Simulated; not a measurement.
# C₃H₆O: up Jacob's ladder to CCSD(T)

How much do the methods differ for C₃H₆O? The plan is to run it at one geometry with functionals of several rungs and with coupled cluster, and see how far each lands from CCSD(T) at the basis-set limit for the atomisation energy.

Program: an electronic-structure code, Gaussian basis. Level of theory: functionals in def2-TZVPP, the program's frozen cores in correlated methods. These are calculated values, not measurements.

The runs, in order: LDA (SPW92), PBE-D4, revPBE-D4, BLYP-D4, r2SCAN-D4, B97M-V, PBE0-D4, B3LYP-D4, r2SCANh-D4, r2SCAN0-D4, HSE06-D4, BHLYP-D4, CAM-B3LYP-D4, LC-ωPBE, ωB97X-V, ωB97M-V, B2PLYP, PBE-QIDH; CCSD(T)/def2-SVP; CCSD(T)/def2-TZVPP; MP2/def2-QZVPP; extrapolation to the limit; RPA on PBE.

## Step 1: The geometry

An earlier PBE0-D4 in a triple-zeta def2 set relaxation fixed the geometry.

SMILES `CCC=O`, 10 atoms, charge 0, spin multiplicity 1.

Atoms are counted from 1 here; the program's logs count them from 0.

Bond lengths: C1–C2 1.524 Å, C1–H5 1.091 Å, C1–H6 1.093 Å, C1–H7 1.092 Å, C2–C3 1.499 Å, C2–H8 1.092 Å, C2–H9 1.098 Å, C3–O4 1.200 Å, C3–H10 1.115 Å. Angles: C2–C1–H5 110.8°, C2–C1–H6 111.3°, C2–C1–H7 111.1°, H5–C1–H6 107.7°, H5–C1–H7 107.9°, H6–C1–H7 107.9°, C1–C2–C3 111.6°, C1–C2–H8 112.2°, C1–C2–H9 109.4°, C3–C2–H8 108.7°, C3–C2–H9 106.9°, H8–C2–H9 107.9°, C2–C3–O4 125.2°, C2–C3–H10 114.5°, O4–C3–H10 120.3°.

Geometry (Å):

```xyz
10

C    -0.6998    0.5460    0.7348
C     0.0183   -0.6161    0.0595
C     0.9133   -0.1431   -1.0459
O     0.8887   -0.5453   -2.1759
H    -1.2830    0.1977    1.5884
H     0.0101    1.2927    1.1002
H    -1.3818    1.0428    0.0416
H    -0.6792   -1.3517   -0.3450
H     0.6585   -1.1241    0.7925
H     1.6379    0.6498   -0.7474
```

## Step 2: LDA

This LDA is Slater exchange with PW92 correlation.

The input, in.yaml:

```yaml
crystal:
  periodic: [false, false, false]
  atoms:
    - {symbol: C, position_ang: [-0.699760, 0.546031, 0.734795]}
    - {symbol: C, position_ang: [0.018319, -0.616060, 0.059532]}
    - {symbol: C, position_ang: [0.913323, -0.143107, -1.045887]}
    - {symbol: O, position_ang: [0.888688, -0.545299, -2.175931]}
    - {symbol: H, position_ang: [-1.282979, 0.197728, 1.588380]}
    - {symbol: H, position_ang: [0.010075, 1.292747, 1.100235]}
    - {symbol: H, position_ang: [-1.381830, 1.042841, 0.041613]}
    - {symbol: H, position_ang: [-0.679231, -1.351735, -0.344954]}
    - {symbol: H, position_ang: [0.658482, -1.124136, 0.792524]}
    - {symbol: H, position_ang: [1.637914, 0.649789, -0.747406]}
basis:
  gaussian: {orbitals: def2-TZVPP}
hamiltonian: {xc: lda}
output: {orbitals: {seedname: orbitals}}
```

Command:

```sh
dft run in.yaml --threads 4 --pin off --events-out ev --progress --plain --max-ram 10444MiB
```

After this run come: PBE-D4 (GGA); revPBE-D4 (GGA); BLYP-D4 (GGA); r2SCAN-D4 (meta-GGA); B97M-V (meta-GGA); B3LYP-D4 (hybrid); r2SCANh-D4 (hybrid); r2SCAN0-D4 (hybrid); HSE06-D4 (hybrid); BHLYP-D4 (hybrid); CAM-B3LYP-D4 (range-separated); LC-ωPBE (range-separated); ωB97X-V (range-separated); ωB97M-V (range-separated); B2PLYP (double hybrid); PBE-QIDH (double hybrid); CCSD(T) in def2-SVP; CCSD(T) in def2-TZVPP; MP2 in def2-QZVPP; RPA on PBE orbitals.

**Question.** What will the summary of the whole plan be? Wanted: atomisation energy, CCSD(T)/CBS; farthest beyond LDA; mean size of error, GGA; mean size of error, meta-GGA; mean size of error, hybrid; mean size of error, range-separated; mean size of error, double hybrid; gap, smallest and largest; T1 diagnostic.

As calculated:

| quantity | value |
| --- | --- |
| atomisation energy, CCSD(T)/CBS | 970.2 kcal/mol |
| functionals within 4.9 kcal/mol (0.5 %) | revPBE-D4, BLYP-D4, r2SCAN-D4, B97M-V, B3LYP-D4, r2SCANh-D4, LC-ωPBE, ωB97X-V, ωB97M-V, PBE-QIDH |
| farthest beyond LDA | BHLYP-D4 (-28.9 kcal/mol) |
| mean size of error, GGA | 9.8 kcal/mol |
| mean size of error, meta-GGA | 2.5 kcal/mol |
| mean size of error, hybrid | 9.7 kcal/mol |
| mean size of error, range-separated | 2.7 kcal/mol |
| mean size of error, double hybrid | 4.9 kcal/mol |
| gap, smallest and largest | 3.76 eV (LDA (SPW92)), 11.97 eV (LC-ωPBE) |
| T1 diagnostic | 0.0131 |
| triples share of the correlation energy | 3.9 % |

LDA overbinds by 141.6 kcal/mol (15 %). PBE-D4 misses by +25.5 kcal/mol. Double hybrids carry the basis error of their MP2 part in triple zeta, and no dispersion term here, so their miss is partly the set-up's. The rungs meta-GGA, range-separated miss on average by less than the doubt on the reference (4.9 kcal/mol), so they tie. Misses under about 4.9 kcal/mol are within the doubt on the reference itself, which lacks core-valence correlation, relativity and higher excitations. Hartree-Fock recovers 74 % of the binding; the rest is correlation. CCSD(T) in def2-SVP is off by -37.6 kcal/mol, so the small basis spoils what the method gains. The gap grows from 3.8 to 12.0 eV across the functionals, mostly with the share of exact exchange. Against the measured enthalpy of formation, CCSD(T)/CBS is off by +2.4 kcal/mol and PBE-D4 by -23.1 kcal/mol. Left out at every level are anharmonicity, which would lower the calculated values a little, and the spin-orbit lowering of the C, O atoms, which would raise them a little; core-valence correlation, missing in the reference, would lower it.

**Sources of the measured values.**

Propanal, $\mathrm{C_3H_6O}$: measurements on the syn conformer, with gauche for comparison

Millimetre and submillimetre spectroscopy of commercial propanal vapour at about 2 Pa gives the rotational constants of both conformers. For syn, the lower in energy, the vibrational ground state has $A = 16669.62642 \pm 0.00015$, $B = 5893.503711 \pm 0.000049$ and $C = 4598.982111 \pm 0.000048$ MHz, in Watson's A reduction and with one-standard-deviation uncertainties [1]. For gauche, the constants are $A = 26250.664 \pm 0.015$, $B = 4314.9205 \pm 0.0012$ and $C = 4148.0185 \pm 0.0012$ MHz; these are means over the two ground-state substates, fitted in the S reduction [1]. Zero-point motion separates all these constants from those of a static equilibrium geometry by far more than the fit uncertainties, typically by something of the order of 1%.

Stark-effect measurements, quoted from earlier work, give syn dipole components of 1.71 D along the $a$ axis and 1.85 D along $b$; the $c$ component vanishes by the $C_S$ symmetry [1]. The $a$ component of gauche, also an earlier result, is $2.645 \pm 0.005$ D [1]. Each component refers to the principal axes of its own conformer, so the two $a$ values are not rival measurements of one quantity.

Far-infrared spectroscopy, again earlier work, places the first excited aldehyde torsion of syn $135.1\ \mathrm{cm^{-1}}$ above the ground state, and the first excited methyl torsion at $219.9\ \mathrm{cm^{-1}}$ [1]. The methyl-torsion assignments of syn and gauche were interchanged between one earlier study and another [1].

Reflection-absorption infrared spectroscopy of propanal ice exposed to hydrogen atoms at 10 K, followed through an annealing series, shows a band at $860\ \mathrm{cm^{-1}}$ assigned to the $\mathrm{CH_3}$ rocking mode of propanal [2]. This value belongs to the condensed phase, not to the free molecule.

Sources

[1] "Millimeter and Submillimeter Wave Spectroscopy of Propanal" (2017, arXiv:1707.02148)
[2] "Formation of interstellar propanal and 1-propanol ice: a pathway involving solid-state CO hydrogenation" (2019, arXiv:1905.07801)

CRC Handbook of Chemistry and Physics reports, for the gas of C3H6O at 298.15 K: enthalpy of formation -185.6 kJ/mol.

Run times: 23 of the runs behind this (inputs of 10 atoms) took 0.6 to 49 s of wall time each (median 1.9 s), on 4 threads of Arm Neoverse V2. Of these: BLYP-D4/def2-TZVPP single point, 0.95 s; PBE-D4/def2-TZVPP single point, 1.1 s; CCSD(T)/def2-SVP single point, 1.4 s; r2SCANh-D4/def2-TZVPP single point, 1.9 s; wB97M-V/def2-TZVPP single point, 4.5 s; PBE0-D4/def2-TZVP vibrational analysis, 49 s. This isn't a like-for-like benchmark. The hosts were shared, and the program was a development build.
